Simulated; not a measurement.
# NbRu: the effect of functional

Crystal: NbRu.

```
CELL_PARAMETERS angstrom
3.00000 0.00000 0.00000
0.00000 3.00000 0.00000
0.00000 0.00000 3.38000
ATOMIC_POSITIONS crystal
Ru 0.50000 0.50000 0.50000
Nb 0.00000 0.00000 0.00000
```

Alike in all runs:

| Property | Result |
| --- | --- |
| Program | unnamed code |
| Task | projected density of states |
| Potentials or basis | built-in PAW |
| k mesh | 5 × 5 × 5 |
| Occupations | fermi-dirac, width 0.05 eV |
| Spin | no spin polarisation |

```csv
functional,cutoff,pressure (GPa)
LDA,420 eV (not typed: the program's choice for these potentials),?
PBEsol,420 eV (not typed: the program's choice for these potentials),4.7
r2SCAN,500 eV (not typed: the program's choice for these potentials),9.9
HSE06,420 eV (not typed: the program's choice for these potentials),6.0
PBE0,420 eV (not typed: the program's choice for these potentials),6.2
r2SCAN0,500 eV (not typed: the program's choice for these potentials),4.7
```

**Question.** What does the run with functional LDA give?

**Answer.** Pressure -0.3 GPa.

Caveats: all runs use coarse meshes; the PAW data sets come from PBE, with cores solved anew for the run's functional, which leaves a small shift of forces and pressure; the density of states is complete only up to the lowest level of the last band computed; the thresholds are loose for stress (some runs).

Cost: 6 timed runs behind this (inputs of 2 atoms) took 0.52 to 12 s of wall time each (median 3.6 s), on 2 threads of AMD EPYC 9R45 (Zen 5). Launch command: `dft run input.yaml --threads 2 --pin off --max-ram 5632MiB --backend cpu --events-out ev --progress --plain --runs-dir out`. The hosts were shared, and the program was a development build.
